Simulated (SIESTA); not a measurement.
Zn in SIESTA: the effect of strain zz

The system is Zn.

```
CELL_PARAMETERS angstrom
0.00000 1.96478 1.88618
1.96478 0.00000 1.88618
1.96478 1.96478 0.00000
ATOMIC_POSITIONS crystal
Zn 0.00000 0.00000 0.00000
```

The cell isn't the ideal one: cell strained along z.

Alike in all runs:

```yaml
Program: SIESTA 5.4.2
Task: band structure
Functional: PBEsol
Potentials_or_basis: PseudoDojo 0.4 standard (PBEsol files)
Basis: DZP (energy shift 0.003 Ry; two zetas on semicore shells)
Grid_cutoff: 800 Ry
Energy_shift: 0.003 Ry
k_mesh: 12 × 12 × 12
Occupations: fermi-dirac, width 0.05 eV
Spin: no spin polarisation
```

| strain zz | pressure (GPa) |
| --- | --- |
| -0.04 | -5.1 |
| -0.02 | ? |
| 0 | -7.7 |
| 0.02 | -8.9 |
| 0.04 | -9.3 |

**Question.** What does the run with strain zz -0.02 give?

**Answer.** Pressure -6.0 GPa.

Worked out: A parabola through the other rows of the pressure, of slope -68.5 GPa per unit of strain zz there, gives -6.6 GPa, against the run's -6.0.

Caveats: short orbitals over semicore shells can move pressures by several GPa; the basis of atomic orbitals isn't converged, which shifts pressures, moduli and gaps.

Time and hardware: 5 timed runs behind this (PBEsol band structure) took 12 to 13 s of wall time each (median 12 s), on one thread of Arm Neoverse V2. Launch command of the longest: `siesta < Zn.fdf > Zn.out 2>&1`. The hosts were shared, so the times are rough.
